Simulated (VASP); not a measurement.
# Li₂S: restarted molecular dynamics, 2 variants

Li₂S, Fm-3m (no. 225), 12 atoms in the cell. PBE, molecular dynamics; PAW potentials S, Li (PBE set).

| Restart from | Temperature at the end (K) | The same without a restart (K) | Potential energy at the end (eV/atom) | The same without a restart (eV/atom) | Electronic steps in the first step after the restart | Time (s) |
|---|---|---|---|---|---|---|
| CONTCAR with velocities, WAVECAR read | 711.0 | 711.0 | -3.78154 | -3.78154 | 4 | 216 |
| CONTCAR with velocities, no WAVECAR | 711.0 | 711.0 | -3.78154 | -3.78154 | 14 | 209 |

Limits: 60 fs of 12 atoms are too short for converged averages.

## Input of the first row

INCAR.step1:
```
GGA      = PE             # functional
PREC     = Normal         # precision mode
ENCUT    = 260            # plane-wave cutoff, eV
EDIFF    = 1E-6           # SCF threshold, eV
NELMIN   = 4            
NELM     = 60             # most SCF steps
ALGO     = Normal         # electronic algorithm
LREAL    = Auto         
LASPH    = True           # aspherical terms in the spheres
ISMEAR   = 0              # smearing method
SIGMA    = 0.05           # smearing width, eV
ISYM     = 0            
LWAVE    = True           # write WAVECAR
LCHARG   = False          # write CHGCAR
IBRION   = 0              # ionic algorithm
NSW      = 30             # ionic steps
POTIM    = 1.0            # step
TEBEG    = 600          
ISIF     = 2              # what is computed and relaxed
RANDOM_SEED= 322110 0 0   
MDALGO   = 2            
SMASS    = 0            
KPAR     = 2             
```

INCAR.step2, as INCAR.step1 but for:
```
- LWAVE = True
+ LWAVE = False
```

KPOINTS:
```
k-points
0
Monkhorst-Pack
  2 2 2
```

POSCAR.step1:
```
Li2S
1.0
    5.6890000000      0.0000000000      0.0000000000
    0.0000000000      5.6890000000      0.0000000000
    0.0000000000      0.0000000000      5.6890000000
S Li
4 8
Direct
    0.0000000000      0.0000000000      0.0000000000
    0.0000000000      0.5000000000      0.5000000000
    0.5000000000      0.0000000000      0.5000000000
    0.5000000000      0.5000000000      0.0000000000
    0.2500000000      0.2500000000      0.7500000000
    0.2500000000      0.7500000000      0.7500000000
    0.2500000000      0.7500000000      0.2500000000
    0.2500000000      0.2500000000      0.2500000000
    0.7500000000      0.2500000000      0.2500000000
    0.7500000000      0.7500000000      0.2500000000
    0.7500000000      0.7500000000      0.7500000000
    0.7500000000      0.2500000000      0.7500000000
```

Commands (each step's output is kept before the next begins):
```
cat potpaw_PBE.64/S/POTCAR potpaw_PBE.64/Li/POTCAR > POTCAR
cp INCAR.step1 INCAR
cp POSCAR.step1 POSCAR
mpirun -np 2 vasp_std > vasp.out
cp CONTCAR POSCAR
cp INCAR.step2 INCAR
mpirun -np 2 vasp_std > vasp.out
```

Changes of the last row against the first:
```
(step 1)
- LWAVE = True
+ LWAVE = False
```

VASP 6.6.1 took 216 s on 2 cores (AMD EPYC 7571), a shared host.
